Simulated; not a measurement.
**Ca2NiN2: two electronic states of one cell**

Aim: solve Ca2NiN2 (a crystal from a database, its volume scaled a little) from each of its saved states, at one geometry and mesh, and see which is lowest and how they differ.

All numbers below are computed with an electronic-structure code (DFT, PBE, with U_eff = 3.53 eV on Ni d and an intersite V, plane waves, PAW).

## (1) The cell

Symmetry: I4/mmm, No. 139, tetragonal system. The conventional cell has a = 3.532 Å, b = 3.532 Å, c = 12.058 Å, α = 90.00°, β = 90.00°, γ = 90.00°. Ni (site symmetry 4/mmm) has 2 N at 1.73 Å as nearest neighbours. Around Ca (site symmetry 4mm) lie 5 N at 2.45 to 2.50 Å. N (site symmetry 4mm) has 1 Ni at 1.73 Å and 5 Ca at 2.45 to 2.50 Å as nearest neighbours.

In its conventional cell, by symmetry (the run takes the cell typed in the input):

```cif
data_structure
_symmetry_space_group_name_H-M 'I4/mmm'
_symmetry_Int_Tables_number 139
_cell_length_a 3.5320
_cell_length_b 3.5320
_cell_length_c 12.0578
_cell_angle_alpha 90.000
_cell_angle_beta 90.000
_cell_angle_gamma 90.000
_cell_volume 150.42
loop_
_atom_site_label
_atom_site_type_symbol
_atom_site_symmetry_multiplicity
_atom_site_Wyckoff_symbol
_atom_site_fract_x
_atom_site_fract_y
_atom_site_fract_z
_atom_site_occupancy
Ni1 Ni 2 a 0.00000 0.00000 0.00000 1
Ca1 Ca 4 e 0.00000 0.00000 0.34681 1
N1 N 4 e 0.00000 0.00000 0.14331 1
```

The states: A, Ni1 up, Ni2 down (collinear spin); B, Ni1 up, Ni2 up (collinear spin). Each run reads its own saved solution as saved_state.

## (2) State A: the run

input.yaml

```yaml
crystal:
  lattice:
    - [0.0, 0.0, 12.05784767]
    - [-3.53202548, 3.53202548, 0.0]
    - [1.76601274, 1.76601274, -6.02892383]
  symmetry: { detect: false, time_reversal: true }
  atoms:
    - { symbol: Ni, position: [0.0, 0.0, 0.0], spin: 2.0 }
    - { symbol: Ni, position: [0.5, 0.5, 0.0], spin: 2.0 }
    - { symbol: Ca, position: [0.34681, 0.0, 0.0] }
    - { symbol: Ca, position: [0.84681, 0.5, 0.0] }
    - { symbol: Ca, position: [0.15319, 0.5, 0.0] }
    - { symbol: Ca, position: [0.65319, 0.0, 0.0] }
    - { symbol: "N", position: [0.14331, 0.0, 0.0] }
    - { symbol: "N", position: [0.64331, 0.5, 0.0] }
    - { symbol: "N", position: [0.35669, 0.5, 0.0] }
    - { symbol: "N", position: [0.85669, 0.0, 0.0] }
kpoints:
  mp_grid: { grid: [4, 4, 8], shift: [0, 0, 0] }
  band_path:
    path:
      - [0.0, 0.0, 0.0]
      - [0.0, 0.0, 0.5]
      - [0.5, 0.0, 0.25]
      - [0.5, -0.5, 0.0]
      - [0.0, 0.0, 0.0]
      - [1.0, 0.0, -0.5]
      - [1.0, -0.45709795, -0.27145103]
      - [0.0, -0.54290205, 0.27145103]
      - [0.0, 0.0, 0.0]
      - [0.0, 0.0, 0.5]
      - [0.0, -0.08580411, 0.5]
    npoints: 6
magnetization:
  spin_polarized: true
scf:
  occupations: { method: fermi_dirac, width: 0.0695 }
  lower_state_search: "off"
  max_iter: 200
hamiltonian:
  pseudopotentials: { kind: paw }
  xc: pbe
  hubbard:
    projectors: all-electron-ortho-atomic
    sites:
      - { species: Ni, l: d, u_eff: 3.53 }
      - { species: "N", l: p, u_eff: 0.0 }
    v: [{ species: [Ni, "N"], l: [d, p], v: 0.29, r_cut: 2.074 }]
basis:
  ecutwfc: 420
  fft_grid_basis: typed
output:
  forces: true
  stress: true
  eigenvalues: true
  bader: true
  populations: true
  elf: true
  write_potential: true
  volumetric_format: npy
  dos:
    e_range: [-12, 8]
    de: 0.05
    projected: { site_lists: { Ca: [Ca], "N": ["N"], Ni: [Ni] } }
checkpoint:
  read: saved_state
```

## (4) State B: the run

Changes to input.yaml since step 2:

```diff
@@ -5,6 +5,5 @@
     - [1.76601274, 1.76601274, -6.02892383]
-  symmetry: { detect: false, time_reversal: true }
   atoms:
-    - { symbol: Ni, position: [0.0, 0.0, 0.0], spin: 2.0 }
-    - { symbol: Ni, position: [0.5, 0.5, 0.0], spin: 2.0 }
+    - { symbol: Ni, position: [0.0, 0.0, 0.0] }
+    - { symbol: Ni, position: [0.5, 0.5, 0.0] }
     - { symbol: Ca, position: [0.34681, 0.0, 0.0] }
@@ -17,18 +16,5 @@
     - { symbol: "N", position: [0.85669, 0.0, 0.0] }
+  symmetry: { detect: false, time_reversal: true }
 kpoints:
   mp_grid: { grid: [4, 4, 8], shift: [0, 0, 0] }
-  band_path:
-    path:
-      - [0.0, 0.0, 0.0]
-      - [0.0, 0.0, 0.5]
-      - [0.5, 0.0, 0.25]
-      - [0.5, -0.5, 0.0]
-      - [0.0, 0.0, 0.0]
-      - [1.0, 0.0, -0.5]
-      - [1.0, -0.45709795, -0.27145103]
-      - [0.0, -0.54290205, 0.27145103]
-      - [0.0, 0.0, 0.0]
-      - [0.0, 0.0, 0.5]
-      - [0.0, -0.08580411, 0.5]
-    npoints: 6
 magnetization:
```

(Steps that only read results are left out.)

Before running it: what results should come out? Wanted: for each run, free energy; largest site moment; size of the net moment; gap; pressure; largest force.

The runs gave:

```tsv
state	free energy (meV/atom)	largest site moment (μB)	size of the net moment (μB/cell)	gap (eV)	pressure (GPa)	largest force (eV/Å)	SCF cycles
A	0.0	1.05	0.00	0.86	4.7	0.97	14
B	11.3	1.07	3.98	0.36	4.9	0.99	11
```

What this shows: State A wins by 11.3 meV per atom over B. Gaps that take in a band path and gaps read on the mesh alone aren't sampled alike. Every run converged, so convergence alone does not show that a state is the lowest.

Keep in mind: a band edge lies within two smearing widths of the Fermi level; gaps of Fe, Co and Ni magnets can come out low on these datasets.

Time and hardware: of two timed runs behind this (inputs of 10 atoms), the shorter took 3.8 min of wall time and the longer 4.4 min, on 2 threads (processor not recorded). The program was a development build.
